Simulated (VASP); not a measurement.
Runs of VASP 6.6.1 on PrO. Symmetry: Fm-3m, No. 225, cubic system. Conventional cell: a = 5.079 Å, b = 5.079 Å, c = 5.079 Å, α = 90.00°, β = 90.00°, γ = 90.00°. Around Pr (site symmetry m-3m) lie 6 O at 2.54 Å. O (site symmetry m-3m) is surrounded by 6 Pr at 2.54 Å. The cell comes from a database or a generator and needn't be the stable form of this composition.

| task | spin | cell | cutoff (eV) | other keys | pressure (GPa) | moment (μB) | relaxed volume (Å³/atom) |
| --- | --- | --- | --- | --- | --- | --- | --- |
| band structure | collinear, ferromagnetic start | as given | 520 | - | -4.1 | 2.48 | - |
| relaxation of cell and atoms | collinear, ferromagnetic start | relaxed | 600 | - | 0.0 | (a) | 15.71 |
| relaxation of cell and atoms | collinear, ferromagnetic start, SOC | relaxed | 600 | - | 0.1 | 2.33 | 15.71 |
| band structure | collinear, ferromagnetic start | as given | 520 | EDIFF = 1e-08 | -4.1 | 2.48 | - |

Alike in all rows: level PBE; potentials or basis VASP PAW PBE potentials, release 64 (Pr, O); k mesh 7 × 7 × 7; smearing fermi-dirac 0.05 eV.

**Question.** Fill in the values left out.

**Answer.** (a) 2.37.

Caveats: the magnetic or orbital state may not be the lowest; without U or exact exchange the f levels are misplaced, which can close gaps and shift moments and volumes.

Wall time of the runs with 2 atoms in the input: PBE cell relaxation, 1.7 min; PBE band structure (2 runs), 2.5 to 3.5 min each; PBE cell relaxation with spin-orbit coupling, 23 min. They ran on one MPI rank of AMD EPYC 9R45 (Zen 5). Launch command of the longest: `mpirun -np 1 vasp_ncl > vasp.out`. This isn't a like-for-like benchmark. The hosts were shared with other jobs, which can slow a run.
